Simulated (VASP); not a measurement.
# BP: band structure

BP, F-43m (no. 216), 2 atoms in the cell. PBE0; PAW potentials P, B (PBE set).

k points a path segment: 14; Route: KPOINTS_OPT.

## Input

INCAR.step1:
```
SYSTEM = BP
ISMEAR   = 0              ! smearing method
SIGMA    = 0.03           ! smearing width, eV
LWAVE    = .True.         ! write WAVECAR
LCHARG   = .False.        ! write CHGCAR
NBANDS   = 8              ! bands
PREC     = Accurate       ! precision mode
LASPH    = .True.         ! aspherical terms in the spheres
LREAL    = .False.        ! projectors in reciprocal space
ALGO     = Normal         ! electronic algorithm
EDIFF    = 1E-6           ! SCF threshold, eV
NELM     = 120            ! most SCF steps
GGA_COMPAT= .False.      
ENCUT    = 320            ! plane-wave cutoff, eV
EFERMI   = MIDGAP       
GGA      = PE             ! functional
```

INCAR.step2, as INCAR.step1 but for:
```
- LWAVE = .True.
+ LHFCALC = .True.
+ AEXX = 0.25
+ LWAVE = .False.
+ PRECFOCK = Fast
+ HFRCUT = -1
+ ISTART = 1
```

KPOINTS:
```
Automatic mesh
0
Gamma
  8 8 8
  0 0 0
```

KPOINTS_OPT:
```
path GXWKGLUWLK,UX
14
line-mode
reciprocal
 0.0000000000  0.0000000000  0.0000000000  G
 0.5000000000  0.0000000000  0.5000000000  X

 0.5000000000  0.0000000000  0.5000000000  X
 0.5000000000  0.2500000000  0.7500000000  W

 0.5000000000  0.2500000000  0.7500000000  W
 0.3750000000  0.3750000000  0.7500000000  K

 0.3750000000  0.3750000000  0.7500000000  K
 0.0000000000  0.0000000000  0.0000000000  G

 0.0000000000  0.0000000000  0.0000000000  G
 0.5000000000  0.5000000000  0.5000000000  L

 0.5000000000  0.5000000000  0.5000000000  L
 0.6250000000  0.2500000000  0.6250000000  U

 0.6250000000  0.2500000000  0.6250000000  U
 0.5000000000  0.2500000000  0.7500000000  W

 0.5000000000  0.2500000000  0.7500000000  W
 0.5000000000  0.5000000000  0.5000000000  L

 0.5000000000  0.5000000000  0.5000000000  L
 0.3750000000  0.3750000000  0.7500000000  K

 0.6250000000  0.2500000000  0.6250000000  U
 0.5000000000  0.0000000000  0.5000000000  X
```

POSCAR:
```
BP
1.0
    0.0000000000      2.2690000000      2.2690000000
    2.2690000000      0.0000000000      2.2690000000
    2.2690000000      2.2690000000      0.0000000000
P B
1 1
Direct
    0.7500000000      0.7500000000      0.7500000000
    0.0000000000      0.0000000000      0.0000000000
```

Commands (each step's output is kept before the next begins):
```
cat potpaw_PBE.64/P/POTCAR potpaw_PBE.64/B/POTCAR > POTCAR
cp INCAR.step1 INCAR
mpirun -np 1 vasp_std > vasp.out
cp INCAR.step2 INCAR
mpirun -np 1 vasp_std > vasp.out
```

## Result

- Gap on the path (eV): 2.644
- Direct gap on the path (eV): 5.005
- Smallest gap over path and mesh (eV): 2.644
- Fermi level (eV): 8.011

Limits: 14 points a segment give these numbers, but are too few to draw the bands.

VASP 6.6.1 took 837 s on 1 core (Intel Xeon Platinum 8275CL @ 3.00GHz (Skylake/Cascade Lake)), a shared host.
